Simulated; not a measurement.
LaHfF7: ¹⁷⁹Hf nuclear quadrupole resonance

Cell: a computed structure from the Materials Project (it need not be an observed phase), taken as it stands.

```cif
data_LaHfF7
_symmetry_space_group_name_H-M 'P2_1'
_symmetry_Int_Tables_number 4
_cell_length_a 6.3171
_cell_length_b 5.8084
_cell_length_c 8.4824
_cell_angle_alpha 90.000
_cell_angle_beta 102.030
_cell_angle_gamma 90.000
loop_
_atom_site_label
_atom_site_type_symbol
_atom_site_symmetry_multiplicity
_atom_site_Wyckoff_symbol
_atom_site_fract_x
_atom_site_fract_y
_atom_site_fract_z
La La 2 a 0.6618 0.2008 0.6873
Hf Hf 2 a 0.8070 0.2112 0.2222
F5 F 2 a 0.4347 0.3682 0.4675
F7 F 2 a 0.9506 0.9310 0.7751
F9 F 2 a 0.9752 0.4582 0.7613
F11 F 2 a 0.4431 0.5001 0.7857
F13 F 2 a 0.7558 0.2012 0.9835
F15 F 2 a 0.8571 0.2190 0.4621
F17 F 2 a 0.3844 0.9866 0.7884
```

One atom of each set is listed.

Method: Kohn–Sham DFT, PBE, plane waves and PAW, scalar-relativistic, 420 eV cutoff, Γ-centred 4×4×3 k-points, Fermi–Dirac smearing 0.02 eV.

¹⁷⁹Hf: I = 9/2, Q = 3793 mb (year-2017 value). Static lattice, zero field.

**Question.** The simulated lines lie at 24.3, 27.0, 37.8, 51.2, 51.6 MHz. What are |C_Q|, η and |V_zz| at Hf?

**Answer.** For I = 9/2 and η = 0 the lines are |C_Q|/24 times 1, 2, 3 and 4; η shifts the lowest up most. At large η the states mix, and weaker lines appear at sums of the main ones; lines under 5 % of the strongest are left out. Here |C_Q| = 315 MHz, η = 0.44 and |V_zz| = 3.43 × 10²¹ V/m². The calculation gives V_zz positive; the lines don't show the sign. The site has 6 F at 1.98–2.00 Å.

The largest force is 0.5 eV/Å, so the atoms aren't at the calculated equilibrium and relaxing them would move these values. Without spin–orbit coupling the gradients at and beside Hf can be off by some per cent, at some sites by more.

Cost: the run behind this (18 atoms in its input) needed 1.9 min (wall time) on one thread of Arm Neoverse V1. Command: `dft run input.yaml --threads 1 --pin off --max-ram 2560MiB --backend cpu --events-out ev --progress --plain --runs-dir out`. The host was shared, so the time is rough. The program was a development build.
